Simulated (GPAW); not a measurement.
SiC (Moissanite 3C):

```
CELL_PARAMETERS angstrom
0.00000 2.17900 2.17900
2.17900 0.00000 2.17900
2.17900 2.17900 0.00000
ATOMIC_POSITIONS crystal
Si 0.00000 0.00000 0.00000
C 0.75000 0.75000 0.75000
```

Program: GPAW 26.7.0. Alike in all runs: no spin polarisation; cell as given; smearing fermi-dirac 0.05 eV. Hardware: 1 thread of Intel(R) Xeon(R) Platinum 8488C (Sapphire Rapids), on a shared host.

Q: Order these runs on this cell by their wall time, lowest first.
A. task band structure; level LDA; potentials or basis PAW data sets generated in the run's folder for this functional, pw; k mesh 10 × 10 × 10; cutoff (eV) 800; maxiter 150; band path GXWKGLUWLK,UX; band points 100; mesh quality not flagged
B. task band structure; level TPSS; potentials or basis GPAW PAW data sets (gpaw-data 1.2.1), pw; k mesh 10 × 10 × 10; cutoff (eV) 800; maxiter 150; band path GXWKGLUWLK,UX; band points 80; eigensolver davidson; mesh quality not flagged
C. task single point; level YS-PBE0; potentials or basis GPAW PAW data sets (gpaw-data 1.2.1), pw; k mesh 5 × 5 × 5; cutoff (eV) 600; maxiter 60; mesh quality coarse

A: A (25 s), B (110 s), C (1500 s).

Caveats: some runs use coarse meshes.
